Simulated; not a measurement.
# A run on NaBe2Tl3F8

```yaml
crystal:
  lattice:
    - [5.8626985173, 0.0, 0.0]
    - [-2.9313492586, 5.0772458507, 0.0]
    - [0.0, 0.0, 7.573581]
  atoms:
    - { symbol: Na, position: [0.0, 0.0, 0.5] }
    - { symbol: Be, position: [0.3333333333, 0.6666666667, 0.232965] }
    - { symbol: Be, position: [0.6666666667, 0.3333333333, 0.767035] }
    - { symbol: Tl, position: [0.3333333333, 0.6666666667, 0.687705] }
    - { symbol: Tl, position: [0.6666666667, 0.3333333333, 0.312295] }
    - { symbol: Tl, position: [0.0, 0.0, 0.0] }
    - { symbol: F, position: [0.3333333333, 0.6666666667, 0.02913] }
    - { symbol: F, position: [0.6666666667, 0.3333333333, 0.97087] }
    - { symbol: F, position: [0.186581, 0.813419, 0.306632] }
    - { symbol: F, position: [0.813419, 0.186581, 0.693368] }
    - { symbol: F, position: [0.186581, 0.373162, 0.306632] }
    - { symbol: F, position: [0.813419, 0.626838, 0.693368] }
    - { symbol: F, position: [0.626838, 0.813419, 0.306632] }
    - { symbol: F, position: [0.373162, 0.186581, 0.693368] }
kpoints:
  mp_grid: { grid: [5, 5, 3], kspacing: 0.3 }
scf:
  occupations: { method: fermi_dirac, width: 0.02 }
  max_iter: 100
hamiltonian:
  xc: pbe
  pseudopotentials: { kind: paw, frozen_core: stored }
output:
  forces: true
  stress: true
  populations: true
  efg: { quadrupole_moments_barn: { Na: 0.104, Be: 0.05288 } }
```

```sh
dft run input.yaml --threads 1 --pin off --max-ram 3072MiB --backend cpu --events-out ev --progress --plain --runs-dir out
```

Q: What happens when this input is run?

A: The program refused the input. The input holds both a mesh and a spacing. The program says:

```
Error: invalid value for `kpoints.mp_grid.kspacing`: mutually exclusive with `grid` — set one or the other
```

Against a sound input the change was `kpoints.mp_grid.kspacing`: not typed → 0.3; `scf.max_iter`: not typed → 100.

With the sound settings the run converges and gives V_zz (10²¹ V/m²) Na -0.18 (η 0.00), Be -0.14 (η 0.00), Tl4 -1.74 (η 0.00), Tl6 -4.15 (η 0.00), F7 7.06 (η 0.00), F9 5.37 (η 0.14); a site carries the number of its first atom in the input. Spin–orbit coupling is left out, which by the program's warning shifts gradients at and beside heavy atoms such as Tl by some per cent, and by up to a factor of two.
